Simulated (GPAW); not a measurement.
GaP:

```
Ga P
1.0
     3.84172    0.00000    0.00000
    -1.92086    3.32703    0.00000
     0.00000    0.00000    6.33293
Ga P
2 2
Direct
  0.33333 0.66667 0.00005
  0.66667 0.33333 0.50005
  0.33333 0.66667 0.37395
  0.66667 0.33333 0.87395
```

Measurements of this composition are mostly on another form, of space group No. 216.

| Quantity | Value |
| --- | --- |
| Program | GPAW 26.7.0 |
| Task | relaxation of cell and atoms |
| Functional | BLYP |
| Dispersion | D3(BJ) |
| Potentials or basis | PAW data sets generated in the run's folder for this functional |
| Cutoff | 600 eV |
| Basis | pw |
| k mesh | 6 × 6 × 3 |
| Occupations | fermi-dirac, width 0.05 eV |
| Spin | no spin polarisation |

At the start: pressure 1.9 GPa; volume 20.24 Å³/atom.

Q: Where does the relaxation end?

A: Over 3 steps the energy falls by 2.6 meV/atom and the volume is 20.65 Å³/atom (+2.0 %); space group P6_3mc (No. 186, to 0.05 Å).

Step by step:
| step | energy change (eV) | largest force (eV/Å) | pressure (GPa) | volume (Å³) |
| --- | --- | --- | --- | --- |
| 1 | 0.0000 | 0.0329 | 1.87 | 80.94 |
| 2 | -0.0023 | 0.0225 | 1.64 | 81.15 |
| 3 | -0.0102 | 0.0315 | 0.08 | 82.60 |

Final structure:
```
Ga P
1.0
     3.86664    0.00000    0.00000
    -1.93332    3.34861    0.00000
     0.00000    0.00000    6.37971
Ga P
2 2
Direct
  0.33333 0.66667 0.00053
  0.66667 0.33333 0.50054
  0.33333 0.66667 0.37347
  0.66667 0.33333 0.87346
```

Caveat: the data sets keep Ga 3d, Li 1s and Be 1s frozen, and some such compounds lay over 1.5 % in volume off other programs; the real-space grid changes only in steps as the cell moves; an odd mesh through Γ misses points on the zone boundary, where band edges often lie.

Timing: the BLYP+D3(BJ) cell relaxation behind this (4 atoms in its input) took 44 s on one thread of Intel Xeon Platinum 8259CL (Skylake/Cascade Lake). The host was shared with other jobs, which can slow a run.
